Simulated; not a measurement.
# CrCuO2: a series of runs

Aim: follow a series of runs on CrCuO2 and read the state that each reaches.

Computed with an electronic-structure code (DFT, PAW plane waves, pbe+U, unless a step's input says otherwise).

## (1) Starting point

It takes space group R-3m (No. 166, trigonal). Conventional cell: a = 2.973 Å, b = 2.973 Å, c = 17.100 Å, α = 90.00°, β = 90.00°, γ = 120.00°. Cr (site symmetry -3m) has 6 O at 1.99 Å as nearest neighbours. Cu (site symmetry -3m) is surrounded by 2 O at 1.85 Å. O (site symmetry 3m) has 1 Cu at 1.85 Å and 3 Cr at 1.99 Å as nearest neighbours.

As a file:

```
Cr Cu O
1.0
     1.48670    0.85835    5.70000
    -1.48670    0.85835    5.70000
     0.00000   -3.43339   11.40000
Cr Cu O
2 2 4
Cartesian
  0.0000 0.0000 8.5500
  0.0000 -1.7167 14.2500
  0.0000 0.0000 0.0000
  0.0000 -1.7167 5.7000
  0.0000 0.0000 1.8454
  0.0000 0.0000 15.2546
  0.0000 -1.7167 7.5454
  0.0000 -1.7167 20.9546
```

## (2) A run

File input.yaml:

```yaml
crystal:
  lattice:
    - [1.4867, 0.85834665, 5.7]
    - [-1.4867, 0.85834665, 5.7]
    - [0.0, -3.43338658, 11.4]
  atoms:
    - { symbol: Cr, position: [0.5, 0.5, 0.25], spin: 3.0 }
    - { symbol: Cu, position: [0.0, 0.0, 0.0] }
    - { symbol: O, position: [0.10792, 0.10792, 0.05396] }
    - { symbol: O, position: [0.89208, 0.89208, 0.44604] }
    - { symbol: Cr, position: [0.5, 0.5, 0.75], spin: 3.0 }
    - { symbol: Cu, position: [0.0, 0.0, 0.5] }
    - { symbol: O, position: [0.10792, 0.10792, 0.55396] }
    - { symbol: O, position: [0.89208, 0.89208, 0.94604] }
  symmetry: { tolerance: 0.0003 }
hamiltonian:
  xc: pbe
  pseudopotentials: { kind: paw, paw: { folder: soft_1 } }
  hubbard: { sites: [{ species: Cr, l: d, u_eff: 3.5 }] }
basis:
  ecutwfc: 420
magnetization:
  spin_polarized: true
scf:
  occupations: { method: fermi_dirac, width: 0.05 }
kpoints:
  mp_grid: { grid: [8, 8, 4], shift: [0, 0, 0] }
output:
  forces: true
  stress: true
  eigenvalues: true
```

Command:

```
> dft run input.yaml --threads 2 --pin off --max-ram 5632MiB --backend cpu --events-out ev --progress --plain --runs-dir out
```

What it wrote, shortened:

```text
Warning: RAYON_NUM_THREADS=2 ignored (pool sized by the plan → 2); use --threads N
[...]
Cr: projections on atomic orbitals take those of the free atom [Ne] 3s2 3p6 3d5 4s1, of charge +0.00 (hamiltonian.pseudopotentials.projection_atoms); the dataset's partial waves leave at most 7.0e-7 of an orbital's norm unspanned inside its sphere
Cu: projections on atomic orbitals take those of the free atom [Ne] 3s2 3p6 3d10 4s1, of charge +0.00 (hamiltonian.pseudopotentials.projection_atoms); the dataset's partial waves leave at most 2.0e-6 of an orbital's norm unspanned inside its sphere
O: projections on atomic orbitals take those of the free atom [He] 2s2 2p4, of charge +0.00 (hamiltonian.pseudopotentials.projection_atoms); the dataset's partial waves leave at most 1.9e-8 of an orbital's norm unspanned inside its sphere
[...]
Pseudopotentials: kind: paw
Pseudopotential: Cr, paw, valence charge 14, recommended cutoff 420 eV (normal), <dir>
Pseudopotential: Cu, paw, valence charge 19, recommended cutoff 420 eV (normal), <dir>
Pseudopotential: O, paw, valence charge 6, recommended cutoff 420 eV (normal), <dir>
Functional definition: PBE
[...]
Crystal: 8 atoms, lattice volume = 87.286 Å³
Basis set: ecut = 420 eV, 1683 PW (Γ), FFT grids on a1−a2, a2, −a1−a2+a3, exchange–correlation on 40×80×72 points (8 copies of the dense FFT grid, shifted against one another)
[...]
spin-set hold released at iteration 9 (site moments contracting): the magnetisation degrees of freedom join the quasi-Newton model from the next iteration; the mixer history was flushed
[...]
SCF iter  17: F=-22273.161412 eV  HF=-22273.161412 eV  |F-HF|=3.54e-9  |Δ(HF+E_count)|=   5.60e-9  Δρ=3.51e-6 (↑3.23e-6 ↓3.51e-6)  dr2=2.25e-8  dr2_m=1.05e-9  M=6.000 μB ∫|m|=6.375 μB  ethr=1.11e-10  ⟨swp⟩=7.8  Hψ=36189  notcnv=0
[...]
SCF converged after 17 iterations
Magnetization: 6.0000 μB (48.0000 up, 42.0000 down)
Absolute magnetization: 6.3815 μB (∫|ρ↑−ρ↓|, with the PAW one-centre terms)
Spin contamination: 0.0655 ħ² per cell (⟨S²⟩ above its minimum at these occupations)
[...]
Free energy (F): -22273.161412 eV
[...]
E sigma→0 (E₀):  -22273.161412 eV
Fermi energy:    12.247412 eV
[...]
--- Forces (eV/Å), atoms counted from 1 ---
  atom   1  Cr     0.00000000     0.00000000     0.00000000
  atom   2  Cu    -0.00000000     0.00000000     0.00000000
  atom   3  O      0.00000000    -0.00000001    -0.20078106
  atom   4  O      0.00000000     0.00000001     0.20078106
  atom   5  Cr     0.00000000     0.00000000     0.00000000
  atom   6  Cu     0.00000000     0.00000000     0.00000000
  atom   7  O      0.00000000    -0.00000001    -0.20078106
  atom   8  O      0.00000000     0.00000001     0.20078106
[...]
--- Stress (GPa, compression-positive) ---
        7.828126       0.000000       0.000000
        0.000000       7.828126      -0.000000
        0.000000      -0.000000       5.251754
  P = ⅓ Tr σ = 6.9693 GPa (69.693 kbar)
--- Band table (eV; the first three rows and the last of 156) ---
[...]
Occupation matrices written to <dir>
```

It took 35 s on 2 threads of Intel Xeon Platinum 8488C (Sapphire Rapids), shared host; peak memory 1.1 GiB.

## (3) A run

Changes to input.yaml since step 2:

```diff
@@ -10,3 +10,3 @@
     - { symbol: O, position: [0.89208, 0.89208, 0.44604] }
-    - { symbol: Cr, position: [0.5, 0.5, 0.75], spin: 3.0 }
+    - { symbol: Cr, position: [0.5, 0.5, 0.75], spin: -3.0 }
     - { symbol: Cu, position: [0.0, 0.0, 0.5] }
```

Command:

```
> dft run input.yaml --threads 2 --pin off --max-ram 5632MiB --backend cpu --events-out ev --progress --plain --runs-dir out
```

What it wrote, shortened:

```text
Warning: RAYON_NUM_THREADS=2 ignored (pool sized by the plan → 2); use --threads N
[...]
Cr: projections on atomic orbitals take those of the free atom [Ne] 3s2 3p6 3d5 4s1, of charge +0.00 (hamiltonian.pseudopotentials.projection_atoms); the dataset's partial waves leave at most 7.0e-7 of an orbital's norm unspanned inside its sphere
Cu: projections on atomic orbitals take those of the free atom [Ne] 3s2 3p6 3d10 4s1, of charge +0.00 (hamiltonian.pseudopotentials.projection_atoms); the dataset's partial waves leave at most 2.0e-6 of an orbital's norm unspanned inside its sphere
O: projections on atomic orbitals take those of the free atom [He] 2s2 2p4, of charge +0.00 (hamiltonian.pseudopotentials.projection_atoms); the dataset's partial waves leave at most 1.9e-8 of an orbital's norm unspanned inside its sphere
[...]
[... 3 set-up lines as earlier in the session ...]
[...]
WARN: an SCF from ferromagnetic starting moments (-3.00, 0.00, 0.00, 0.00, -3.00, 0.00, 0.00, 0.00 Bohr magnetons, atom by atom) was not made, by what the run has read of turns of its moments that order reads lower: the deck asks for what bars it, or types moments that do [...]
SCF converged after 20 iterations
Magnetization: 0.0000 μB (45.0000 up, 45.0000 down)
Absolute magnetization: 6.2836 μB (∫|ρ↑−ρ↓|, with the PAW one-centre terms)
Spin contamination: 3.0377 ħ² per cell (⟨S²⟩ above its minimum at these occupations)
[...]
Free energy (F): -22273.162105 eV
[...]
E sigma→0 (E₀):  -22273.162105 eV
Fermi energy:    12.293605 eV
[...]
--- Forces (eV/Å), atoms counted from 1 ---
  atom   1  Cr     0.00000000     0.00000000     0.00000000
  atom   2  Cu     0.00000000     0.00000000     0.00000000
  atom   3  O      0.00000000    -0.05349982    -0.30663164
  atom   4  O      0.00000000     0.05349982     0.30663164
  atom   5  Cr     0.00000000     0.00000000     0.00000000
  atom   6  Cu     0.00000000    -0.00000000    -0.00000000
  atom   7  O      0.00000000    -0.05349982    -0.30663164
  atom   8  O      0.00000000     0.05349982     0.30663164
[...]
--- Stress (GPa, compression-positive) ---
        7.718561       0.000000       0.000000
        0.000000       6.284054       0.469838
        0.000000       0.469854       6.035372
  P = ⅓ Tr σ = 6.6793 GPa (66.793 kbar)
--- Band table (eV; the first three rows and the last of 156) ---
[...]
Occupation matrices written to <dir>
```

Caution: the run may have ended on a state that is not the lowest.

Wall time 33 s (2 threads of Intel Xeon Platinum 8488C (Sapphire Rapids), shared host); peak memory 1 GiB.

## (4) Results

| step | level | volume (Å³/atom) | pressure (GPa) | gap on the mesh (eV) | largest spin moment (μB) | time |
| --- | --- | --- | --- | --- | --- | --- |
| 2 | DFT, PAW plane waves, pbe+U | 10.911 | 7.0 |  | 2.48 | 35 s |
| 3 | DFT, PAW plane waves, pbe+U | 10.911 | 6.7 | 1.85 | 2.45 | 33 s |

Each row holds for the state that its run reached, which need not be the ground state, so the rows aren't joined into a trend here.
